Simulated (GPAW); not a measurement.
Runs of GPAW 26.7.0 on BN. The structure is cubic, space group F-43m (No. 216). Conventional cell: a = 3.626 Å, b = 3.626 Å, c = 3.626 Å, α = 90.00°, β = 90.00°, γ = 90.00°. N (site symmetry -43m) has 4 B at 1.57 Å as nearest neighbours. B (site symmetry -43m) has 4 N at 1.57 Å as nearest neighbours. The cell is a database's computed one.

```tsv
task	level	potentials or basis	cell	smearing	optimizer	fmax	max steps	target pressure	convergence	gap on the mesh (eV)	pressure (GPa)	relaxed volume (Å³/atom)
relaxation of cell and atoms	PBEsol+D4	PAW data sets generated in the run's folder for this functional, pw	relaxed to 10 GPa	fermi-dirac 0.05 eV	LBFGS	0.02 eV/Å	60	10 GPa	density=1e-05 forces=0.0001	4.41	10.0	-
relaxation of cell and atoms	revPBE+D3(BJ)	the program's PAW data sets (release 1.2.1) made for this functional, pw	relaxed	fermi-dirac 0.05 eV	BFGS	0.02 eV/Å	40	-	density=1e-05 forces=0.0001	(a)	0.1	5.82
relaxation of cell and atoms	BLYP+D4	PAW data sets generated in the run's folder for this functional, pw	relaxed	fermi-dirac 0.05 eV	BFGS	0.01 eV/Å	40	-	density=1e-05 forces=0.0001	(b)	0.1	5.86
relaxation of cell and atoms	revPBE+D4	the program's PAW data sets (release 1.2.1) made for this functional, pw	relaxed to 20 GPa	fermi-dirac 0.05 eV	BFGS	0.05 eV/Å	100	20 GPa	density=1e-05 forces=0.0001	4.63	19.8	-
single point	RPBE	the program's PAW data sets (release 1.2.1) made for this functional, pw	as given	gaussian 0.02 eV	-	-	-	-	-	4.57	4.3	-
band structure	r2SCAN	GPAW PAW data sets (gpaw-data 1.2.1), pw	as given	fermi-dirac 0.05 eV	-	-	-	-	-	5.06	-6.3	-
single point	PBEsol	PAW data sets generated in the run's folder for this functional, pw	as given	gaussian 0.05 eV	-	-	-	-	-	4.35	-7.5	-
relaxation of cell and atoms	BLYP+D3(BJ)	PAW data sets generated in the run's folder for this functional, pw	relaxed to 10 GPa	fermi-dirac 0.05 eV	BFGS	0.02 eV/Å	40	10 GPa	density=1e-05 forces=0.0001	4.99	10.4	-
```

Alike in all rows: no spin polarisation; k mesh 13 × 13 × 13; cutoff (eV) 800.

**Question.** Estimate the missing entries.

**Answer.** (a) 4.58; (b) 4.95.

Caveats: an odd mesh through Γ misses points on the zone boundary, where band edges often lie (some runs); the real-space grid changes only in steps as the cell moves (some runs); the PAW data sets were made with another functional, which shifts forces and pressure a little (some runs).

Runs at the PBE level aren't shown here.

Run times: 8 timed runs behind this (inputs of 2 atoms) took 12 s to 1.9 min of wall time each (median 48 s), on one thread of Arm Neoverse V2. Among them: RPBE single point, 12 s; PBEsol single point, 12 s; revPBE+D3(BJ) cell relaxation, 32 s; r2SCAN band structure, 64 s; PBEsol+D4 cell relaxation, 1.8 min; revPBE+D4 cell relaxation, 1.9 min. This isn't a like-for-like benchmark. The hosts were shared with other jobs.
